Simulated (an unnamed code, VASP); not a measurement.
TiB in VASP and in the unnamed code

```
Ti B
1.0
     0.00000    2.10100    2.10100
     2.10100    0.00000    2.10100
     2.10100    2.10100    0.00000
Ti B
1 1
Direct
  0.75000 0.75000 0.75000
  0.00000 0.00000 0.00000
```

Alike in both runs: task relaxation of cell and atoms; functional PBE; k mesh 8 × 8 × 8; occupations gaussian, width 0.1 eV; no spin polarisation.

|  | VASP | unnamed code |
| --- | --- | --- |
| version | VASP 6.6.1 | unnamed code |
| potentials or method | VASP PAW PBE potentials, release 64 (Ti_sv, B) | scalar-relativistic, plane waves, PAW |
| plane-wave cutoff (eV) | 600 | 420 |
| valence electrons in the cell | 15 | 15 |

VASP gave:

```
gap on the k mesh at the Fermi level, each at its own relaxed structure (eV) : none
relaxed volume (Å³/atom)                                                     : 15.18
relaxed cell length with the largest relative difference (Å)                 : 3.501
energy change over the relaxation (meV/atom)                                 : -1540
```

Task: Estimate the unnamed code's values.

Result: gap on the k mesh at the Fermi level, each at its own relaxed structure (eV): none; relaxed volume (Å³/atom): 15.25; relaxed cell length with the largest relative difference (Å): 3.507; energy change over the relaxation (meV/atom): -1546.

A gap of «none» marks a metal or a gap that the smearing closes.

Caveats: the volume moved by over 15 %; the volume moved by +64 % from the deposited cell, more than functionals usually miss. Zero-point motion and thermal expansion aren't in these numbers. PBE usually gives volumes a little too large and moduli too small.

Time and hardware:

|  | VASP | unnamed code |
| --- | --- | --- |
| wall time | not given | 62 s |
| run on | 1 core | 1 thread |
| processor | AMD EPYC 9R45 (Zen 5) | Intel Xeon at 2.5 GHz (Skylake/Cascade Lake) |
| launch command | `mpirun -np 1 vasp_std > vasp.out` | `dft run input.yaml --threads 1 --pin off --max-ram 2560MiB --backend cpu --events-out ev --progress --plain --runs-dir out` |

Each run was timed once on a host shared with other jobs, which can slow it. The unnamed code's time covers its whole relaxation, of 10 steps. The unnamed code was a development build. These times show the scale of the cost.
